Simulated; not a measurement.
**Notes on K$_{2}$PdCl$_{4}$**

```
Cl K Pd
1.0
     7.11293    0.00000    0.00000
     0.00000    7.11293    0.00000
     0.00000    0.00000    4.13024
Cl K Pd
4 2 1
Direct
  0.23214 0.23214 0.00000
  0.76786 0.23214 0.00000
  0.76786 0.76786 0.00000
  0.23214 0.76786 0.00000
  0.00000 0.50000 0.50000
  0.50000 0.00000 0.50000
  0.00000 0.00000 0.00000
```

Single point with r2SCAN, no spin polarisation. Cutoff 500 eV, PAW datasets, 4×4×6 Γ-centred k mesh, gaussian filling (width 0.1644 eV).

Problem. Where is the largest force?

Solution. The largest is on Cl1 (and as large on other atoms): 0.17 eV/Å, components (-0.12, -0.12, 0.00). It makes 0° with the line to a nearest neighbour, Pd7 at 2.34 Å, pointing towards it.

Problem. What do density and ELF say about some of the short contacts?

Solution. Cl–Pd at 2.34 Å: least valence density 0.58 e/Å³ and ELF 0.23 there. K–Cl at 3.26 Å: least valence density 0.06 e/Å³ and ELF 0.03 there, a closed-shell (ionic or weak) contact. These are pseudo-fields; inside the PAW spheres they differ from the all-electron ones.

Problem. What does the stress say?

Solution. The pressure is -0.7 GPa (compression positive), so with the atoms held at these fractions the cell would first shrink.

Problem. Is there a gap, and of what kind?

Solution. The gap is 1.67 eV, indirect (the least direct gap found is 1.76 eV).

Problem. What is the character of the valence top and the conduction bottom?

Solution. Within 0.7 eV of the edges, the states project mainly on Pd d (65 %) and Cl p (33 %) below the gap and on Cl p (50 %) and Pd d (45 %) above it.

Problem. Give the Bader charges.

Solution. Bader charges in e: K +0.87, Pd +0.64, Cl -0.60. In the mean K gives up most and Cl takes most.

Problem. What is the formation energy?

Solution. -1.62 eV an atom against the elements' usual phases (free molecules for gases, crystals otherwise, with no correction for O₂ or N₂), so it is bound against them; other compounds may still compete. Relaxing would lower it.

Origin: a database entry at a rescaled volume. Caveats: the exchange-correlation potential is rough where the density is thin; wide smearing.

The run behind this (7 atoms in its input) took 49 s of wall time on one thread (processor not recorded). The program was a development build.
